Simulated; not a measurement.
## BeSe: strain energy, fitted

BeSe, F-43m, a = 5.163 Å. The program: r2SCAN, PAW, 500 eV, Γ-centred 6×6×6 mesh on 4 atoms, Gaussian smearing 0.02 eV; no spin polarisation. Series: shear of c along a, cell held, atoms relaxed; x is the strain in per cent (engineering shear). The axes a, b, c are those of the computed cell (3.651, 3.651, 5.163 Å), along [1 1 0], [-1 1 0], [0 0 1] of the cell named above. y is the free energy over the unstrained cell, V0 = 17.203 Å³/atom. Symmetry makes y even in x.

| x (%) | y (meV/atom) |
| --- | --- |
| 0.0 | 0.00 |
| 2.0 | 1.51 |
| 4.0 | 6.04 |
| 6.0 | 13.57 |
| 8.0 | ? |

Task: Fit y = c2 x² + c4 x⁴ to the other rows, turn c2 into a modulus, and predict the missing energy.

Result: Least squares on the rows shown. y = 0.37789 x² − 2.6240×10⁻⁵ x⁴. In eV per unit strain² c2 is 3.779; this is the shear stiffness (E = ½ C V0 γ²): 2 × 3.779 × 160.2 / (17.203) = 70 GPa. At x = 8.0 the fit asked for gives 24.08 meV/atom. The run gave 24.06 meV/atom, so the fit is 0.02 meV/atom too high, a small miss on the scale of the series. The form still works here, 33 % of the fitted range beyond its end.

Cost: 9 of the runs behind this (inputs of 4 atoms) took 24 s to 3.1 min of wall time each (median 2.3 min), on one thread (processor not recorded). For example: r2SCAN single point, 24 s; r2SCAN relaxation (4 runs), 2.7 to 3.1 min each. This isn't a like-for-like benchmark. The program was a development build.
